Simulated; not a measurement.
**What is wrong with this input? (NiO2)**

The input below was meant for crystalline NiO2, with r2SCAN, plane waves and PAW.

```yaml
crystal:
  lattice:
    - [2.4377, -1.40705, 0.0]
    - [2.4377, 1.40705, 0.0]
    - [-1.60732, 0.0, 4.52531]
  atoms:
    - { symbol: Ni, position: [0.0, 0.0, 0.0] }
    - { symbol: O, position: [0.738, 0.738, 0.231] }
    - { symbol: O, position: [0.262, 0.262, 0.769] }
basis:
  ecutwfc: 500
kpoints:
  mp_grid: { grid: [12, 12, 6] }
hamiltonian:
  xc: r2scan
  hubbard: { sites: [{ species: Fe, l: d, u_eff: 4.0 }] }
scf:
  occupations: { method: gaussian, width: 0.02 }
output:
  forces: true
  stress: true
  eigenvalues: true
```

Command:

```bash
dft run input.yaml --threads 1 --pin off --max-ram 2560MiB --backend cpu --events-out ev --progress --plain --runs-dir out
```

Output, shortened:

```text
Error: inconsistent input (hamiltonian.hubbard.sites[].species, crystal.atoms): hamiltonian.hubbard: Fe is not a species of this cell
```

Question: Name the fault and the cure.

Answer: The fault is a Hubbard U on a species that isn't in the cell. The entry names no atom of the cell. The cure is the entry removed.

Fix:

```diff
 hamiltonian:
-  hubbard: { sites: [{ species: Fe, l: d, u_eff: 4.0 }] }
```

With the mended input the run converges and gives a pressure of -18.41 GPa, a largest force of 2.226 eV/Å, a gap on the mesh of 1.15 eV.

The mended run took 43 s on 1 thread of Intel(R) Xeon(R) Processor @ 2.50GHz (Skylake/Cascade Lake) (shared host), peak memory 0.53 GiB.